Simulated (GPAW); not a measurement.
ZrCu:

```
CELL_PARAMETERS angstrom
3.25266 0.00000 0.00000
0.00000 3.25266 0.00000
0.00000 0.00000 3.25266
ATOMIC_POSITIONS crystal
Zr 0.50000 0.50000 0.50000
Cu 0.00000 0.00000 0.00000
```

The cell comes from a database or a generator and needn't be the stable form of this composition.

```yaml
Program: GPAW 26.7.0
Task: single point
Functional: PBE
Potentials_or_basis: GPAW PAW data sets (gpaw-data 1.2.1)
Cutoff: 600 eV
Basis: pw
k_mesh: 8 × 8 × 8
Occupations: fermi-dirac, width 0.05 eV
Spin: no spin polarisation
```

On this cell: pressure 2.0 GPa; largest force zero by symmetry; band gap on the k mesh none (metal or under the smearing width).

The same run follows on a disturbed copy (atoms moved at random, drawn with an rms of 0.05 Å):

```
CELL_PARAMETERS angstrom
3.25266 0.00000 0.00000
0.00000 3.25266 0.00000
0.00000 0.00000 3.25266
ATOMIC_POSITIONS crystal
Zr 0.49711 0.48893 0.49318
Cu 0.98253 0.00056 0.00412
```

**Question.** What does the disturbed cell give?

**Answer.** The energy (extrapolated to zero smearing) moves by +4.2 meV/atom; pressure 2.2 GPa; largest force 0.243 eV/Å; band gap on the k mesh none (metal or under the smearing width).

Forces in eV/Å, atoms in the order of the input:
```
Zr  -0.163  0.131  0.123
Cu   0.163 -0.131 -0.123
```

Stress tensor (GPa, compression positive):
```
 2.16 -0.10 -0.09
-0.10  2.17  0.07
-0.09  0.07  2.18
```

Caveats: with these Cu and Au data sets, volumes or pressures lay over 1.5 % or 2 GPa off other programs in two to four cells of ten.

Of two timed runs behind this (PBE single point; inputs of 2 atoms), the shorter took 36 s of wall time and the longer 2.1 min, on one thread of Intel Xeon Platinum 8259CL (Skylake/Cascade Lake). The hosts were shared, so the times are rough.
